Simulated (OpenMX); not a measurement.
Crystal: SrCd.

```
Cd Sr
1.0
     4.00300    0.00000    0.00000
     0.00000    4.00300    0.00000
     0.00000    0.00000    4.00300
Cd Sr
1 1
Cartesian
  0.0000 0.0000 0.0000
  2.0015 2.0015 2.0015
```

* Program: OpenMX 3.8.5
* Task: single point
* Functional: PBE
* Potentials or basis: OpenMX 2013 PBE set, Cd7.0-s3p2d2, Sr10.0-s3p2d2, grid cutoff 500 Ry
* k mesh: 7 × 7 × 7
* Occupations: fermi-dirac, width 0.05 eV
* Spin: no spin polarisation

On this cell: pressure 1.5 GPa; largest force zero by symmetry; band gap on the k mesh none (metal or under the smearing width).

The same run follows on a disturbed copy (atoms moved at random, drawn with an rms of 0.05 Å):

```xyz
2
Lattice="4.0030 0.0000 0.0000 0.0000 4.0030 0.0000 0.0000 0.0000 4.0030" Properties=species:S:1:pos:R:3 pbc="T T T"
Cd   -0.0539    0.0052    0.0621
Sr    2.0654    2.0036    1.9645
```

Task: What does the disturbed cell give?

Result: The energy (extrapolated to zero smearing) moves by +11.7 meV/atom; pressure 1.6 GPa; largest force 0.314 eV/Å; band gap on the k mesh none (metal or under the smearing width).

Forces in eV/Å, atoms in the order of the input:
```
Cd   0.241 -0.006 -0.201
Sr  -0.239  0.008  0.201
```

Caveats: the basis of atomic orbitals isn't converged, which shifts pressures, moduli and gaps.

Of two timed runs behind this (PBE single point; inputs of 2 atoms), the shorter took 5.9 min of wall time and the longer 6.3 min, on one thread of Arm Neoverse N1. Launch command: `openmx SrCd.dat -nt 1 > SrCd.std`. The hosts were shared with other jobs.
